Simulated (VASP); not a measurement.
Crystal: SnS.

```
CELL_PARAMETERS angstrom
0.00000 2.88413 2.88413
2.88413 0.00000 2.88413
2.88413 2.88413 0.00000
ATOMIC_POSITIONS crystal
Sn 0.50000 0.50000 0.50000
S 0.00000 0.00000 0.00000
```

Measurements of this composition are mostly on another form, of space group No. 62.

- Program: VASP 6.6.1
- Task: relaxation of cell and atoms
- Functional: PBE
- Potentials or basis: VASP PAW PBE potentials, release 64 (Sn_d, S)
- Cutoff: 600 eV
- k mesh: 8 × 8 × 8
- Occupations: gaussian, width 0.02 eV
- Spin: no spin polarisation

At the start: pressure 2.3 GPa; volume 23.99 Å³/atom.

Where does the relaxation end?

Over 7 steps the energy falls by 6.7 meV/atom and the volume is 24.94 Å³/atom (+3.9 %); space group Fm-3m (No. 225, to 0.05 Å).

The path:
```tsv
step	energy change (eV)	largest force (eV/Å)	pressure (GPa)	volume (Å³)
1	0.0000	0.0000	2.28	47.98
2	-0.0125	0.0000	-0.50	50.40
3	-0.0133	0.0000	-0.03	49.91
4	-0.0133	0.0000	0.05	49.87
5	-0.0133	0.0000	0.05	49.87
6	-0.0133	0.0000	0.07	49.87
7	-0.0133	0.0000	0.03	49.87
```

Final structure:
```cif
data_structure
_symmetry_space_group_name_H-M 'P 1'
_symmetry_Int_Tables_number 1
_cell_length_a 4.1317
_cell_length_b 4.1317
_cell_length_c 4.1317
_cell_angle_alpha 60.000
_cell_angle_beta 60.000
_cell_angle_gamma 60.000
_cell_volume 49.87
loop_
_atom_site_label
_atom_site_type_symbol
_atom_site_fract_x
_atom_site_fract_y
_atom_site_fract_z
_atom_site_occupancy
Sn1 Sn 0.50000 0.50000 0.50000 1
S1 S 0.00000 0.00000 0.00000 1
```

The PBE cell relaxation behind this (2 atoms in its input) took 32 s of wall time on one MPI rank of Intel Xeon 6975P-C (Granite Rapids). The command was `mpirun -np 1 vasp_std > vasp.out`. The host was shared with other jobs.
